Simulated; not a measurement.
## One relaxed cell of NaSbF4 at several levels

A database entry relaxed whole under r2SCAN at zero pressure (P2_1/c, No. 14):

```yaml
crystal:
  lattice:
    - [8.03632, 0.00000, 0.64662]
    - [0.00000, 5.49761, 0.00000]
    - [0.07476, 0.00000, 8.47742]
  atoms:
    - { symbol: Na, position: [0.13311, 0.70513, 0.83691] }
    - { symbol: Na, position: [0.86689, 0.20513, 0.66309] }
    - { symbol: Na, position: [0.86689, 0.29487, 0.16309] }
    - { symbol: Na, position: [0.13311, 0.79487, 0.33691] }
    - { symbol: Sb, position: [0.33166, 0.29024, 0.13640] }
    - { symbol: Sb, position: [0.66834, 0.79024, 0.36360] }
    - { symbol: Sb, position: [0.66834, 0.70976, 0.86360] }
    - { symbol: Sb, position: [0.33166, 0.20976, 0.63640] }
    - { symbol: F, position: [0.38941, 0.99075, 0.27392] }
    - { symbol: F, position: [0.61059, 0.49075, 0.22608] }
    - { symbol: F, position: [0.61059, 0.00925, 0.72608] }
    - { symbol: F, position: [0.38941, 0.50925, 0.77392] }
    - { symbol: F, position: [0.17105, 0.56744, 0.08531] }
    - { symbol: F, position: [0.82895, 0.06744, 0.41469] }
    - { symbol: F, position: [0.82895, 0.43256, 0.91469] }
    - { symbol: F, position: [0.17105, 0.93256, 0.58531] }
    - { symbol: F, position: [0.27548, 0.06855, 0.84790] }
    - { symbol: F, position: [0.72452, 0.56855, 0.65210] }
    - { symbol: F, position: [0.72452, 0.93145, 0.15210] }
    - { symbol: F, position: [0.27548, 0.43145, 0.34790] }
    - { symbol: F, position: [0.11770, 0.11387, 0.16146] }
    - { symbol: F, position: [0.88230, 0.61387, 0.33854] }
    - { symbol: F, position: [0.88230, 0.88613, 0.83854] }
    - { symbol: F, position: [0.11770, 0.38613, 0.66146] }
```

Its volume is 15.59 Å³ an atom, -1.5 % against the entry's 15.83, which is old or was flagged in a check.

Single points on this cell with plane-wave PAW DFT (r2SCAN 500 eV, hybrids 420 eV; fermi-dirac occupations of width 0.020 eV; no moments): r2SCAN on a 4×4×4 Γ-centred mesh; r2SCAN with spin-orbit coupling on a 2×2×2 Γ-centred mesh; HSE06 on a 2×4×2 Γ-centred mesh; PBE0 on a 2×4×2 Γ-centred mesh.

Task: How do gap, pressure and charges move from level to level?

Result: The runs give:

| level | gap (eV), or kind | pressure (GPa) | Bader charge of Na (e) | Bader charge of Sb (e) | Bader charge of F (e) |
| --- | --- | --- | --- | --- | --- |
| r2SCAN | 4.98 | 0.0 | +0.91 | +2.22 | -0.78 |
| r2SCAN with spin-orbit coupling | 4.94 | 0.0 | +0.91 | +2.22 | -0.78 |
| HSE06 | its mesh misses the band edges | 0.6 | +0.91 | +2.25 | -0.79 |
| PBE0 | its mesh misses the band edges | 0.6 | +0.91 | +2.25 | -0.79 |

Under r2SCAN the gap is 4.98 eV, over mesh and band path. Spin-orbit coupling moves the r2SCAN gap by -0.04 eV.

Caveats: the relaxation kept the start's symmetry; hybrid pressures are good to a few tenths of a GPa; pressure is positive in compression.

Time and hardware: 5 timed runs behind this (inputs of 24 atoms) took 1.7 to 8.9 min of wall time each (median 4.1 min), on 6 threads of Intel Xeon Platinum 8488C (Sapphire Rapids). Launch command: `dft run input.yaml --threads 6 --pin off --max-ram 14336MiB --backend cpu --events-out ev --progress --plain --runs-dir out`. The hosts were shared, so the times are rough. The program was a development build.
